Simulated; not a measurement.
LaP under changes of volume

One of the cells (27.339 Å³/atom); the others are scaled copies at fixed shape and fractional positions:

```xyz
2
Lattice="0.0000 3.0125 3.0125 3.0125 0.0000 3.0125 3.0125 3.0125 0.0000" Properties=species:S:1:pos:R:3 pbc="T T T"
La    0.0000    0.0000    0.0000
P     3.0125    3.0125    3.0125
```

* Program: an electronic-structure code
* Functional: PBEsol
* Potentials or basis: built-in PAW
* Cutoff: 420 eV (not typed: the program's choice for these potentials)
* k mesh: 8 × 8 × 8
* Occupations: fermi-dirac, width 0.05 eV
* Spin: no spin polarisation

```tsv
volume (Å³/atom)	energy over the lowest point (meV/atom)	pressure (GPa)
25.699	9.81	3.2
26.245	2.01	1.4
26.792	0.00	-0.2
27.339	3.24	-1.7
27.886	?	?
28.432	23.72	-4.3
28.979	40.10	-5.4
```

**Question.** What does the run at 27.886 Å³/atom give?

**Answer.** Energy over the lowest point 11.29 meV/atom; pressure -3.0 GPa.

Worked out: A Birch-Murnaghan fit of order 3 (a polynomial in V^(-2/3)) to the other rows has its minimum at 26.72 Å³/atom with B0 = V·E''(V) = 76 GPa and B' = 3.6. It gives 11.31 meV/atom at 27.886 Å³/atom, against the run's 11.29, and -dE/dV = -3.0 GPa, against -3.0.

Energies are extrapolated to zero smearing.

Caveats: the PAW data sets come from PBE, with cores solved anew for the run's functional, which leaves a small shift of forces and pressure.

Run times: 7 timed runs behind this (PBEsol single point; inputs of 2 atoms) took 0.9 to 1.2 s of wall time each (median 0.93 s), on 2 threads of Arm Neoverse V1. Launch command: `dft run input.yaml --threads 2 --pin off --max-ram 5632MiB --backend cpu --events-out ev --progress --plain --runs-dir out`. The hosts were shared, and the program was a development build.
